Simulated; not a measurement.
# Does relaxation matter for the field gradients of BiPO₄?

Start: a COD entry (perhaps calculated rather than measured), taken as it stands.

Space group P2_1/m (No. 11); a = 4.7023, b = 7.0674, c = 4.8807 Å, β = 96.30°.

```csv
site,Wyckoff,site symmetry,x,y,z
Bi,2e,m,0.1671,0.7500,0.1424
P,2e,m,0.3027,0.2500,0.3733
O5,2e,m,0.2291,0.2500,0.6761
O7,2e,m,0.3655,0.7500,0.6013
O9,4f,1,0.1750,0.4198,0.2102
```

One atom of each set is listed.

Level of theory: DFT, PBE, plane waves and PAW, scalar-relativistic, 420 eV cutoff, Γ-centred 5×3×5 k-points, Fermi–Dirac smearing 0.02 eV.

The largest force at the start is 1.2 eV/Å. Relaxing the ions at fixed cell moves them by 0.142 Å at most (atom 5, O) and 0.091 Å rms. End positions:

Bi (0.1575, 0.7500, 0.1361)
P (0.3205, 0.2500, 0.3703)
O5 (0.2595, 0.2500, 0.6777)
O7 (0.3508, 0.7500, 0.6221)
O9 (0.1807, 0.4211, 0.2063)

```csv
site,moved (Å),first shell before,first shell after,V_zz before (10²¹ V/m²),η before
Bi,0.052,6 O at 2.15–2.53 Å; also 2 O at 2.88–2.90 Å,8 O at 2.25–2.79 Å,-26.4,0.19
P,0.087,4 O at 1.53–1.55 Å,4 O at 1.54–1.56 Å,1.15,0.70
O5,0.142,"1 P at 1.55 Å, 1 Bi at 2.15 Å, angle 133°","1 P at 1.56 Å, 1 Bi at 2.25 Å, angle 131°; also 1 Bi at 2.79 Å",9.77,0.59
O7,0.129,1 P at 1.55 Å,1 P at 1.54 Å,8.10,0.77
O9,0.035,1 P at 1.53 Å,1 P at 1.56 Å,8.49,0.49
```

Q: What are V_zz and η after the relaxation?

A: 

```csv
site,V_zz after,η after,change of V_zz
Bi,-10.00,0.40,+16.42
P,-1.33,0.34,–
O5,9.10,0.72,-0.67
O7,7.58,0.88,-0.52
O9,9.02,0.53,+0.53
```

The largest change of V_zz along a kept axis is on Bi, from -26.4 to -10.00. In per cent, |V_zz| changes by -62 on Bi, -7 to +6 on O (all sites that start above 0.5, bar those whose gradient vanishes or changes sign or whose main axis turns by over 40°). On Bi V_xx and V_yy change places (or their axes turn by over 50°), so the two values of η hide a larger change. On P the largest principal value lies along another axis in the second run, so the two V_zz can't be compared directly.

Spin–orbit coupling is left out, which by the program's warning shifts gradients at and beside heavy atoms such as Bi by some per cent, and by up to a factor of two.
After: At this cell the principal stresses reach 5 GPa in size with PBE, which can matter for small gradients.

Time and hardware: of two timed runs behind this (inputs of 12 atoms), the shorter took 24 s of wall time and the longer 83 s, on one thread of Arm Neoverse V1. Launch command: `dft run input.yaml --threads 1 --pin off --max-ram 2560MiB --backend cpu --events-out ev --progress --plain --runs-dir out`. The hosts were shared, and the program was a development build.
